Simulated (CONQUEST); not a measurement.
GaAs:

```
As Ga
1.0
     3.99777    0.00000    0.00000
     0.00000    3.99777    0.00000
     0.00000    0.00000    5.65370
As Ga
2 2
Direct
  0.00826 0.50906 0.24884
  0.50826 0.00906 0.74884
  0.48894 0.50016 0.50949
  0.98894 0.00016 0.00949
```

The cell isn't the ideal one: atoms moved at random, drawn with an rms of 0.05 Å.

Base run:

| Quantity | Value |
| --- | --- |
| Program | CONQUEST 1.3 |
| Functional | PBE |
| Potentials or basis | PseudoDojo NC PBE, SZ, grid cutoff 120 Ha |
| k mesh | 7 × 7 × 5 |
| Occupations | fermi-dirac, width 0.05 eV |
| Spin | no spin polarisation |

Its results: band gap on the k mesh 0.44 eV; pressure 8.5 GPa; largest force 1.202 eV/Å.

Q: The run is repeated on the same cell with these changes: potentials or basis from PseudoDojo NC PBE, SZ, grid cutoff 120 Ha to PseudoDojo NC PBE, DZP, multi-site functions of range 6.5 bohr, grid cutoff 120 Ha. What comes out?

A: Band gap on the k mesh 0.28 eV; pressure 5.2 GPa; largest force 0.910 eV/Å.

Caveats: the basis of atomic orbitals isn't converged, which shifts pressures, moduli and gaps; the atomic basis is small (some runs); the box holds several primitive cells, so bands are folded and the points are those of the box's own zone (some runs); multi-site functions contract the basis, which raises the energy a little and makes forces and stress less exact (some runs); an odd mesh through Γ misses points on the zone boundary, where band edges often lie (some runs).

Cost: of two timed runs behind this (PBE single point), the shorter took 12 s of wall time and the longer 1.9 min, on one thread of AMD EPYC 9R45 (Zen 5) or Intel Xeon Platinum 8375C (Ice Lake). Launch command: `Conquest`. The hosts were shared with other jobs, which can slow a run.
